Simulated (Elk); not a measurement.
## Core levels of TmAu

```
Tm Au
1.0
     3.52369    0.00000    0.00000
     0.00000    3.52369    0.00000
     0.00000    0.00000    3.52369
Tm Au
1 1
Direct
  0.50000 0.50000 0.50000
  0.00000 0.00000 0.00000
```

Atoms are numbered in the order listed.

The conventional cell has a = 3.524 Å, b = 3.524 Å, c = 3.524 Å, α = 90.00°, β = 90.00°, γ = 90.00°. Tm (atom 1) has 8 Au at 3.05 Å as nearest neighbours. Au (atom 2) is surrounded by 8 Tm at 3.05 Å.

Structure from Materials Project entry mp-447 (possibly hypothetical), not relaxed further.

Where the f shell is localised, expect the real compound to differ from this run without U.

Runs of this kind can end on a higher state of the open shell or of the magnetic order, so this needn't be the ground state of the method.

Theory: DFT, PBE, all-electron APW+lo, Dirac cores, scalar-relativistic bands (Elk 11.2.3 with local patches).

The runs use a Γ-centred 8×8×8 k mesh, Fermi–Dirac smearing of 0.0816 eV, R·Kmax = 8 on the mean sphere radius, lmax = 10, spin-polarised from start moments Tm1 up, ending with a cell moment of 1.35 μB; no run of a second program bears this one out, and levels, gaps and moments can depend on Elk's basis and start.

Levels are Kohn–Sham eigenvalues in eV below the Fermi level. Cores are solved by the Dirac equation on point nuclei, without Breit or QED terms; the bands are scalar-relativistic. These are initial-state values: measured binding energies are usually larger (except deep s levels of the heaviest atoms), while splittings and shifts carry over better.

Tm1 (sphere radius 2.66 bohr, 67.11 e inside): 1s 59217.9, 2s 9983.6, 2p1/2 9514.9, 2p3/2 8534.6, 3s 2242.6, 3p1/2 2036.6, 3p3/2 1829.59, 3d3/2 1478.51, 3d5/2 1433.28, 4s 440.41, 4p1/2 357.56, 4p3/2 310.79, 4d3/2 174.58, 4d5/2 166.06
Au2 (sphere radius 2.66 bohr, 77.98 e inside): 1s 80656.2, 2s 14218.3, 2p1/2 13632.3, 2p3/2 11796.3, 3s 3354.4, 3p1/2 3091.4, 3p3/2 2686.2, 3d3/2 2250.6, 3d5/2 2163.6, 4s 726.71, 4p1/2 614.60, 4p3/2 517.43, 4d3/2 334.28, 4d5/2 316.18, 5s 106.09

Q: What are the spin–orbit splittings of the core shells of Au2?

A: 2p 1836.0 eV, 3p 405.2 eV, 3d 87.0 eV, 4p 97.2 eV, 4d 18.1 eV.

Cost: the Elk run behind this (2 atoms in its input) took 4.3 min of wall time on one thread (processor not recorded). Launch command: `OMP_NUM_THREADS=1 elk`.
